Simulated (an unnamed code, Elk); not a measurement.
# Code against code: MgO (Fm-3m)

```
Mg O
1.0
     0.00000    2.10850    2.10850
     2.10850    0.00000    2.10850
     2.10850    2.10850    0.00000
Mg O
1 1
Direct
  0.00000 0.00000 0.00000
  0.50000 0.50000 0.50000
```

Cell and positions are as listed in the database, not relaxed. Both programs use PBEsol, scalar-relativistic bands, a 10×10×10 mesh for the density and a 20×20×20 mesh for the levels. Elk 11.2.3 with local patches: APW+lo, RKmax 7.5, extra and conduction local orbitals on the fine mesh. The unnamed code: LAPW with a basis error target of 1 meV/atom.

**Question.** Elk gives a gap of 4.619 eV and a least direct gap of 4.619 eV on the mesh. What does the unnamed code give?

**Answer.** 4.602 and 4.602 eV: differences of -17 and -17 meV.

**Question.** How do the interband spectra along x compare, as means of ε₂ over windows of 3 eV (independent particles; Gaussian lines of σ = 0.15 eV in the unnamed code, Lorentzian lines of half width 0.14 eV in Elk)?

**Answer.** 

```tsv
window (eV)	Elk	unnamed code	unnamed code/Elk
3 to 6	0.36	0.34	0.94
6 to 9	1.93	1.98	1.03
9 to 12	3.75	3.89	1.04
12 to 15	2.69	2.67	0.99
15 to 18	2.68	2.78	1.04
18 to 21	0.98	0.94	0.96
21 to 24	0.48	0.45	0.95
24 to 27	0.25	0.23	0.94
```

Lorentzian tails move some weight between windows, most of all next to a gap or a strong peak.

**Question.** How do the band masses at Γ compare (mₑ, negative for holes; Cartesian directions; Elk from fits to levels on short lines; the unnamed code from band slopes)?

**Answer.** 

```tsv
side	direction	branch from the edge	Elk	unnamed code
valence	100	3	-0.381	-0.38
valence	100	2	-2.08	-2.08
valence	100	1	-2.08	-2.08
conduction	100	1	0.341	0.34
valence	110	3	-0.342	-0.341
valence	110	2	-2.08	-2.08
conduction	110	1	0.341	0.34
valence	111	3	-0.331	-0.33
valence	111	2	-3.6	-3.58
valence	111	1	-3.6	-3.58
conduction	111	1	0.341	0.34
```

Further branches (1) aren't compared: Elk's levels there step or bend so that two fits differ by over 2.5 %, or its lines don't pass them; those are likely the poorer matches.

Known limits: semilocal gaps are low, and what follows the gap (onsets, screening, light masses) shifts with it; an audit marked the listed cell as up to 0.3 per cent off later refinements; without spin-orbit coupling, bands that meet at the valence top are not the light and heavy holes of experiment.

Time and hardware (inputs of 2 atoms): wall time, on one thread of Arm Neoverse N1 or Arm Neoverse V1: PBEsol band structure in the unnamed code, 83 s. The hosts were shared, and the unnamed code was a development build.
